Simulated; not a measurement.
Runs of the program on NaBi. The structure is tetragonal, space group P4/mmm (No. 123). The conventional cell has a = 3.405 Å, b = 3.405 Å, c = 4.867 Å, α = 90.00°, β = 90.00°, γ = 90.00°. Around Bi (site symmetry 4/mmm) lie 4 Bi at 3.41 Å and 8 Na at 3.42 Å. Na (site symmetry 4/mmm) has 4 Na at 3.41 Å and 8 Bi at 3.42 Å as nearest neighbours. The cell is a database's computed one.

| task | level | cell | k mesh | cutoff (eV) | smearing | gap on the mesh (eV) | pressure (GPa) | relaxed volume (Å³/atom) |
| --- | --- | --- | --- | --- | --- | --- | --- | --- |
| single point | LDA | as given | 8 × 8 × 6 | 163 | gaussian 0.1 eV | none | -2.0 | - |
| phonons | LDA | as given | 6 × 6 × 5 | 177 | fermi-dirac 0.05 eV | none | - | - |
| relaxation of cell and atoms | revPBE+D4 | relaxed | 8 × 8 × 6 | - | fermi-dirac 0.05 eV | - | 0.0 | 28.25 |
| relaxation of cell and atoms | PBEsol+D3(BJ) | relaxed | 8 × 8 × 6 | - | fermi-dirac 0.05 eV | - | 0.0 | (a) |

Alike in all rows: potentials or basis all-electron LAPW, scalar-relativistic; no spin polarisation; basis error allowed 0.001 eV/atom.

Q: Fill in the values left out.

A: (a) 25.86.

Caveats: spin-orbit coupling is left out, which moves the levels of the heavy elements; the k mesh is thin for a metal, which can move the energy by tens of meV per atom (some runs); a metal's response needs a denser mesh (some runs).

A k mesh can miss the band edges, and the runs leave out spin-orbit coupling on Bi.

A gap of «none» marks a metal or a gap under the smearing width.

Runs at the PBE level aren't shown here.

Wall-clock times: LDA single point (2 atoms), 11 s; revPBE+D4 cell relaxation (2 atoms), 28 s; LDA phonon run, 35 s; PBEsol+D3(BJ) cell relaxation (2 atoms), 38 s. They ran on one thread of Arm Neoverse V2. Launch command: `dft run input.yaml --threads 1 --pin off --max-ram 3072MiB --backend cpu --events-out ev --progress --plain --runs-dir out`. Each time covers all that its run computed. The hosts were shared with other jobs. The program was a development build.
